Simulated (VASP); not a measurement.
MgTe:

```
CELL_PARAMETERS angstrom
4.52000 0.00000 0.00000
-2.26000 3.91443 0.00000
0.00000 0.00000 7.33000
ATOMIC_POSITIONS crystal
Te 0.66667 0.33333 0.88500
Te 0.33333 0.66667 0.38500
Mg 0.66667 0.33333 0.50000
Mg 0.33333 0.66667 0.00000
```

Program: VASP 6.6.1. Alike in all runs: task band structure; no spin polarisation; cell as given; cutoff (eV) 520; smearing fermi-dirac 0.05 eV.

Order these runs on this cell by their band gap on the k mesh, lowest first.
A. level LDA; potentials or basis VASP PAW LDA potentials, release 64 (Te, Mg); k mesh 7 × 7 × 4; further INCAR settings ALGO = Fast; EDIFF = 1e-06; NBANDS = 16; mesh quality not flagged
B. level PBE; potentials or basis VASP PAW PBE potentials, release 64 (Te, Mg); k mesh 7 × 7 × 4; further INCAR settings ALGO = Fast; EDIFF = 1e-06; NBANDS = 16; mesh quality not flagged
C. level SCAN0; potentials or basis VASP PAW PBE potentials, release 64 (Te, Mg); k mesh 4 × 4 × 2; grid for exact exchange (PRECFOCK) Normal; exchange at q = 0 truncated; further INCAR settings ALGO = Normal; EDIFF = 1e-06; mesh quality coarse

A (2.34 eV), B (2.55 eV), C (4.31 eV).

Caveats: some runs use coarse meshes; spin-orbit coupling is left out, which moves the levels of the heavy elements.

Time and hardware: 3 timed runs behind this (inputs of 4 atoms) needed 2 to 42 min of wall time each, on one MPI rank of Intel Xeon Platinum 8259CL (Skylake/Cascade Lake) or Intel Xeon Platinum 8375C (Ice Lake). The hosts were shared with other jobs, which can slow a run.
